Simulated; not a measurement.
# Fe, bcc: geometry optimisation

Computed with an electronic-structure code, DFT, r2SCAN, plane waves (500 eV) with PAW, scalar-relativistic. (PAW data from PBE, frozen cores regenerated.)

k-point mesh 15×15×15, Fermi-Dirac smearing 0.1 eV, no spin polarisation. Cell and atoms relax.

Starting structure:

```yaml
crystal:
  lattice:
    - [-1.43325, 1.43325, 1.43325]
    - [1.43325, -1.43325, 1.43325]
    - [1.43325, 1.43325, -1.43325]
  atoms:
    - { symbol: Fe, position: [0.0, 0.0, 0.0] }
hamiltonian:
  xc: r2scan
  pseudopotentials:
    kind: paw
    paw:
      Fe: "pseudopotentials/Fe.paw"
basis:
  ecutwfc: 500
  fft_grid_basis: typed
kpoints:
  mp_grid: { grid: [15, 15, 15], shift: [0, 0, 0] }
magnetization:
  spin_polarized: false
scf:
  occupations: { method: fermi_dirac, width: 0.1 }
relax:
  max_steps: 60
  f_tol: 0.01
  cell: {}
```

Task: What cell does the relaxation end in?

Result: Im-3m with a = 2.730 Å; 10.17 Å³ per atom against 11.78 at the start (-13.6 %).

Task: How much energy does the relaxation gain?

Result: 177.1 meV per atom.

Spin polarisation is off here; a magnetic state may lie lower.

Run time: the r2SCAN relaxation behind this took 27 s (wall time) on one thread (processor not recorded). The program was a development build.
